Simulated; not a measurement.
## Nb: the change of pressure with volume scale

Results calculated with an electronic-structure code, not measured. Periodic Kohn-Sham DFT of a crystal at fixed atoms, scaled to volume_scale times the given cell; pressure positive in compression, energy less spherical unpolarised free atoms, largest_vzz the field gradient of largest size among the nuclei.

The cell before it is scaled or strained (space group Fm-3m, No. 225):
```
CELL_PARAMETERS angstrom
0.00000 2.11500 2.11500
2.11500 0.00000 2.11500
2.11500 2.11500 0.00000
ATOMIC_POSITIONS crystal
Nb 0.00000 0.00000 0.00000
```

Settings of every row: method frozen-core PAW; functional PBE; relativity scalar; k mesh 13x13x13; filling fermi-dirac; smearing width 0.08 eV; wave cutoff 420 eV; paw set soft_2.

Atom start moment: 0 on all atoms.

| row | volume scale | V (Å³/atom) | pressure (GPa) |
| --- | --- | --- | --- |
| 1 | 0.94 | 17.786 | 10.027 |
| 2 | 0.96 | 18.165 | 5.97 |
| 3 | 0.98 | 18.543 | ? |
| 4 | 0.99 | 18.733 | 0.547 |
| 5 | 1.01 | 19.111 | -2.667 |
| 6 | 1.02 | 19.3 | -4.164 |
| 7 | 1.04 | 19.679 | -6.952 |
| 8 | 1.06 | 20.057 | -9.485 |

Question: what pressure should row 3 give?

Worked fit of pressure. Take u = (V_r/V)^(2/3) − 1 with V_r = 19.111 Å³ an atom, which is twice the finite (Eulerian) strain; such expansions in the strain, on which the Birch-Murnaghan equation of state is built, carry the rest volume and the bulk modulus. The shown rows have u = 0.04907, 0.03442, 0.01341, 0, -0.00654, -0.01934, -0.0317. Least squares give pressure = −2.6652 + 232.226 × u + 539.38 × u² GPa; a straight line predicts inner rows, each left out in turn, worse (root mean square 0.31 against 0.0034 GPa). The rows lie off it by -0.002, 0.003, 0.001, -0.002, -0.003, 0.003, 0.000. The pressure vanishes at u = 0.0112, or V = 18.79 Å³ an atom, and there the bulk modulus at fixed shape and fractions is B = −V dP/dV = (2/3)(1 + u) dP/du = 165 GPa. The withheld row has u = 0.02032, so the fit gives −2.6652 + 232.226 × (0.02032) + 539.38 × (0.02032)² = 2.276 GPa.

The calculation gave 2.271 GPa. The fit lies 0.005 GPa (0.026 % of the column's range) above it; its largest miss of a shown row is 0.003 GPa.

Timing: 8 timed runs behind this needed 1.1 to 1.4 s of wall time each (median 1.2 s), on one thread of Intel Xeon 6975P-C (Granite Rapids). Launch command: `dft run input.yaml --threads 1 --pin off --max-ram 3072MiB --backend cpu --events-out ev --progress --plain --runs-dir out`. The hosts were shared with other jobs. The program was a development build.
